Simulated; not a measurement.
Level of theory: DFT PBE, scalar-relativistic, plane waves, PAW, and for the lanthanide a 4f-in-core norm-conserving potential. All cells share a 690 eV cutoff and Γ-centred k meshes spaced about 0.3 Å⁻¹ or finer (0.25 for metals, 2π included). No spin polarisation in the final relaxations.

All energies are static (0 K, no zero-point motion). All come from trial cells, and lower structures may exist.

Question: These unrelaxed guesses for HoSb are each relaxed within their symmetry. Order them by the energy at which they end, lowest first.
A.

```xyz
4
Lattice="2.6437 -3.4981 0.0000 2.6437 3.4981 0.0000 -2.3574 0.0000 5.9127" Properties=species:S:1:pos:R:3 pbc="T T T"
Ho    1.3218   -1.7490    0.0000
Ho    0.1432    1.7490    2.9564
Sb    0.8757   -0.5729    4.4345
Sb    2.0544    0.5729    1.4782
```

B.

```xyz
2
Lattice="2.2933 -2.8402 0.0000 2.2933 2.8402 0.0000 -0.2260 0.0000 4.2062" Properties=species:S:1:pos:R:3 pbc="T T T"
Ho   -0.1130    0.0000    2.1031
Sb    2.1803    0.0000    2.1031
```

Answer: B (ends in Fm-3m, rock salt type, 0 meV/atom), A (ends in P6_3/mmc, nickel arsenide type, 62 meV/atom).

These runs have no spin–orbit coupling, which can matter for Sb. With atoms moved at random, Fm-3m and P6_3/mmc came back. The Fm-3m cell has the structure into which a cell as deposited in COD relaxes. Some types were kept out of the candidates beforehand, so the set may lack a known form.

The lanthanide is trivalent by construction, without f bands, f moments or other valences.

Timing: 6 of the runs behind this (inputs of 2 to 4 atoms; 1 unconverged or failed) lasted 12 to 67 s of wall time each (median 28 s), on one thread of AMD EPYC 9R45 (Zen 5). Launch command: `dft run input.yaml --threads 1 --pin off --max-ram 2816MiB --backend cpu --events-out ev --progress --plain --runs-dir out`. The hosts were shared, so the times are rough. The program was a development build.
